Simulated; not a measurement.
**Ti2Sn: a hydrostatic pressure series**

The task here is to estimate one member of a computed series from the others.

Method: DFT r2SCAN, scalar-relativistic, plane waves, PAW.

1 further run of the same task is left out (set aside as unsound or not needed).

### The structure to begin with

It takes space group P6_3/mmc (No. 194, hexagonal). Conventional cell: a = 4.730 Å, b = 4.730 Å, c = 5.618 Å, α = 90.00°, β = 90.00°, γ = 120.00°. Around Ti (site symmetry -6m2) lie 5 Sn at 2.73 to 2.81 Å and 6 Ti at 3.07 Å. Ti (site symmetry -3m) has 8 Ti at 2.81 to 3.07 Å and 6 Sn at 3.07 Å in its first shell of neighbours. Around Sn (site symmetry -6m2) lie 11 Ti at 2.73 to 3.07 Å.

Structure file:

```
Ti Sn
1.0
     4.73044    0.00000    0.00000
    -2.36522    4.09669    0.00000
     0.00000    0.00000    5.61756
Ti Sn
4 2
Cartesian
  0.0000 2.7311 4.2132
  2.3652 1.3656 1.4044
  0.0000 0.0000 0.0000
  0.0000 0.0000 2.8088
  0.0000 2.7311 1.4044
  2.3652 1.3656 4.2132
```

This cell was relaxed beforehand with the same method: volume 18.14 Å³/atom, gap on the mesh none (metal).

Set-up of the first run:

Contents of input.yaml:

```yaml
crystal:
  lattice:
    - [4.7459864805, 0.0, 0.0]
    - [-2.3729932402, 4.1101448581, 0.0]
    - [0.0, 0.0, 5.6360171046]
  atoms:
    - { symbol: Ti, position: [0.3333333333, 0.6666666667, 0.75] }
    - { symbol: Ti, position: [0.6666666667, 0.3333333333, 0.25] }
    - { symbol: Ti, position: [0.0, 0.0, 0.0] }
    - { symbol: Ti, position: [0.0, 0.0, 0.5] }
    - { symbol: Sn, position: [0.3333333333, 0.6666666667, 0.25] }
    - { symbol: Sn, position: [0.6666666667, 0.3333333333, 0.75] }
basis:
  ecutwfc: 500
kpoints:
  mp_grid: { grid: [12, 12, 6] }
hamiltonian:
  xc: r2scan
scf:
  occupations: { method: gaussian, width: 0.1 }
output:
  forces: true
  stress: true
  eigenvalues: true
relax:
  adjacent_minimum: "off"
  f_tol: 0.008
  max_steps: 50
  cell: { stress_tol: 0.08, p_target: -1.0 }
```

On the command line:

```
> dft run input.yaml --threads 1 --pin off --max-ram 2560MiB --backend cpu --events-out ev --progress --plain --runs-dir out
```

Steps of the session up to this table: Target pressure -1 GPa; Relaxing at 1 GPa; Target pressure 4 GPa; 12 GPa; Seeking the band edges at 12 GPa; Relaxing at 25 GPa; 50 GPa; 90 GPa.

One of the session's tables, all rows but one given; the rest of the session is left out.

Lengths are those of the vectors of the cell that was run:

| P (GPa) | V (Å³/atom) | a (Å) | b (Å) | c (Å) | ΔH (eV/atom) |
| --- | --- | --- | --- | --- | --- |
| -1 | 18.30 | 4.743 | 4.743 | 5.634 | -0.114 |
| 0 | 18.14 | 4.730 | 4.730 | 5.618 | 0.000 |
| 1 | 18.00 | 4.718 | 4.718 | 5.601 | 0.113 |
| 4 | 17.60 | 4.684 | 4.684 | 5.557 | 0.446 |
| 12 | 16.71 | 4.606 | 4.606 | 5.457 | 1.301 |
| 25 | 15.63 | 4.507 | 4.507 | 5.331 | 2.613 |
| 50 | ? | ? | ? | ? | ? |
| 90 | 12.72 | 4.219 | 4.219 | 4.952 | 8.279 |

Q: Estimate the row for P (GPa) = 50 from the others.

Worked estimate for «V (Å³/atom)». A straight line through the neighbours (25, 15.63) and (90, 12.72) gives 15.63 + (12.72 − 15.63) × (50 − 25) / (90 − 25) = 14.51; a parabola fitted to 3 rows on both sides gives 14.02.

As computed: V (Å³/atom): 14.20; a (Å): 4.369; b (Å): 4.369; c (Å): 5.153; ΔH (eV/atom): 4.932. In «V (Å³/atom)» the line misses by +0.31 and the parabola by -0.18.

ΔH is E + PV over the energy at zero pressure; a, b and c are the vectors of the computed cell. 

Limits of these values: Other structures may take over in this range; these runs cannot find them. Warnings in the runs' records: band edges overlap.

Cost: 9 timed runs behind this (inputs of 6 atoms) took 2.6 to 5.5 min of wall time each (median 3.5 min), on one thread of Arm Neoverse V1 or Arm Neoverse V2. Among them: r2SCAN cell relaxation, 4.6 min. The hosts were shared with other jobs. The program was a development build.
